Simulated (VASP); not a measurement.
Mg3Fe:

```
Fe Mg
1.0
     2.93339    0.00000    0.00000
     0.00000    4.66957    0.00000
     0.00000    0.00000   10.29764
Fe Mg
2 6
Direct
  0.00000 0.00000 0.07941
  0.00000 0.00000 0.57941
  0.00000 0.50000 0.42892
  0.00000 0.50000 0.92892
  0.50000 0.50000 0.16009
  0.50000 0.50000 0.66009
  0.50000 0.00000 0.33159
  0.50000 0.00000 0.83159
```

The cell comes from a database or a generator and needn't be the stable form of this composition.

Base run:

```yaml
Program: VASP 6.6.1
Functional: r2SCAN
Potentials_or_basis: VASP PAW PBE potentials, release 64 (Fe, Mg)
Cutoff: 520 eV
k_mesh: 7 × 5 × 2
Occupations: fermi-dirac, width 0.05 eV
Spin: no spin polarisation
```

Its results: band gap on the k mesh none (metal or under the smearing width); pressure -1.8 GPa; largest force 0.098 eV/Å.

After a change of settings the same cell gave: band gap on the k mesh none (metal or under the smearing width); pressure 3.6 GPa; net moment -5.21 μB per cell; site moments Fe -2.82; Mg -0.01, +0.03 μB; largest force 0.287 eV/Å. Which change was it?
A. spin from no spin polarisation to collinear spin, antiferromagnetic start
B. spin from no spin polarisation to collinear spin, ferrimagnetic start
C. spin from no spin polarisation to collinear spin, random start

C.

Caveats: the PAW data sets were made with another functional, which shifts forces and pressure a little.

Timing: 5 timed runs behind this (r2SCAN single point; inputs of 8 atoms) took 4.1 to 9.6 min of wall time each (median 8.2 min), on one MPI rank of AMD EPYC 9R45 (Zen 5). Launch command: `mpirun -np 1 vasp_std > vasp.out`. The hosts were shared, so the times are rough.
